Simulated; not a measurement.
# Barrier of one jump, B in In

The calculation used DFT PBE, scalar-relativistic, plane waves, PAW. Run with 420 eV cutoff, 4×4×4 k-mesh, shifted by half a step, Gaussian smearing of 0.10 eV, no spin polarisation.

Host crystal, relaxed:

```
CELL_PARAMETERS angstrom
-1.69387 1.69387 2.39393
1.69387 -1.69387 2.39393
1.69387 1.69387 -2.39393
ATOMIC_POSITIONS crystal
In 0.00000 0.00000 0.00000
```

In a supercell of 16 host sites, interstitial B hops to an equivalent place, moving 3.35 Å between the relaxed ends. Climbing-image nudged elastic band at fixed cell with images 0 (start) to 6 (end), the path measured over all atoms, converged to 0.05 eV/Å; the order of the saddle wasn't checked, and the small cell leaves errors of about a tenth of an eV.

Supercell rows in host cell vectors: -1 1 2; -1 -3 -2; 3 1 2. B was set at (0.500, 0.500, 0.000) of the host cell.

At the relaxed start B has 2 In at 2.46 Å, 2 In at 2.47 Å, 2 In at 2.48 Å.

(1) What barrier does the band give, and what surrounds the atom at the top?

## Answers

(1) 0.28 eV at image 2, where B has 2 In at 2.28 Å, 1 In at 2.49 Å, 1 In at 2.53 Å, 1 In at 2.89 Å, 1 In at 3.00 Å.

Cost: 1 run of about 2.1 core-hours, on Arm Neoverse V2 (shared hosts).